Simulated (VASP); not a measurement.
The system is ScGa3.

```xyz
4
Lattice="4.0950 0.0000 0.0000 0.0000 4.0950 0.0000 0.0000 0.0000 4.0950" Properties=species:S:1:pos:R:3 pbc="T T T"
Sc    0.0000    0.0000    0.0000
Ga    0.0000    2.0475    2.0475
Ga    2.0475    0.0000    2.0475
Ga    2.0475    2.0475    0.0000
```

```yaml
Program: VASP 6.6.1
Task: relaxation of cell and atoms
Functional: PBEsol
Potentials_or_basis: VASP PAW PBE potentials, release 64 (Sc_sv, Ga_d)
Cutoff: 520 eV
k_mesh: 14 × 14 × 14
Occupations: gaussian, width 0.1 eV
Spin: no spin polarisation
```

At the start: pressure -2.6 GPa; volume 17.17 Å³/atom.

Q: Where does the relaxation end?

A: Over 6 steps the energy falls by 4.9 meV/atom and the volume is 16.59 Å³/atom (-3.4 %); space group Pm-3m (No. 221, to 0.05 Å).

Step by step:
| step | energy change (eV) | largest force (eV/Å) | pressure (GPa) | volume (Å³) |
| --- | --- | --- | --- | --- |
| 1 | 0.0000 | 0.0000 | -2.64 | 68.67 |
| 2 | -0.0187 | 0.0000 | 0.59 | 65.90 |
| 3 | -0.0195 | 0.0000 | -0.03 | 66.36 |
| 4 | -0.0195 | 0.0000 | 0.07 | 66.32 |
| 5 | -0.0195 | 0.0000 | -0.03 | 66.38 |
| 6 | -0.0195 | 0.0000 | 0.01 | 66.36 |

Final structure:
```
CELL_PARAMETERS angstrom
4.04860 0.00000 0.00000
0.00000 4.04860 0.00000
0.00000 0.00000 4.04860
ATOMIC_POSITIONS crystal
Sc 0.00000 0.00000 0.00000
Ga 0.00000 0.50000 0.50000
Ga 0.50000 0.00000 0.50000
Ga 0.50000 0.50000 0.00000
```

Caveat: the PAW data sets were made with another functional, which shifts forces and pressure a little.

Timing: the PBEsol cell relaxation behind this (4 atoms in its input) took 7.6 min (wall time) on one MPI rank of Intel Xeon Platinum 8488C (Sapphire Rapids). The command was `mpirun -np 1 vasp_std > vasp.out`. The host was shared with other jobs.
